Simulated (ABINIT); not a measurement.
Write the native input for ABINIT 10.8.3 (patched build) that does the following.

| Item | Value |
| --- | --- |
| Task | single point |
| Functional | PBEsol |
| Potentials or basis | PseudoDojo NC SR PBEsol v0.4.1 standard |
| Cutoff | 1116 eV |
| k mesh | 10 × 10 × 10 |
| Occupations | fermi-dirac, width 0.05 eV |
| Spin | no spin polarisation |

WC:

```
W C
1.0
     0.00000    2.19268    2.19268
     2.19268    0.00000    2.19268
     2.19268    2.19268    0.00000
W C
1 1
Cartesian
  -0.0044 -0.0321 -0.0488
  2.1767 2.2019 2.2440
```

The cell comes from a database or a generator and needn't be the stable form of this composition.

The cell isn't the ideal one: atoms moved at random, drawn with an rms of 0.05 Å.

The input as run:

run.abi

```
# Pseudopotentials
pp_dirpath "./"
pseudos "W.upf, C.upf"

# Structure
acell 5.8598960554 5.8598960554 5.8598960554
rprim
     0.0000000000     0.7071067812     0.7071067812
     0.7071067812     0.0000000000     0.7071067812
     0.7071067812     0.7071067812     0.0000000000
ntypat 2
znucl 74 6
natom 2
typat 1 2
xcart
    -0.0083700159    -0.0605790261    -0.0921364723
     4.1134028884     4.1610622563     4.2404903925
chkprim 0
chksymtnons 0
tolsym 1.0e-6

# Plane-wave basis
ecut 41.0

# k points
kptopt 1
ngkpt 10 10 10
nshiftk 1
shiftk 0.0 0.0 0.0

# Exchange and correlation
ixc -116133

# Bands and occupations
nband 13
occopt 3
tsmear 0.00183747

# SCF cycle
nstep 100
tolvrs 1.0e-10

# Output
iomode 3
prtwf 0
prtden 0
prteig 0
prtebands 0
enunit 1
```

Potentials or basis: PseudoDojo NC SR PBEsol v0.4.1 standard.

Run with:

```console
$ abinit run.abi > log 2>&1
```

It gave:

| Quantity | Value |
| --- | --- |
| Pressure | -7.9 GPa |
| Largest force | 0.713 eV/Å |
| Band gap on the k mesh | none (metal or under the smearing width) |
| Valence electrons inside the program's atomic spheres | W 10.18; C 4.11 |

Wall time 11 min on 1 thread of Arm Neoverse N1, with other jobs on the host, peak memory 0.24 GiB.
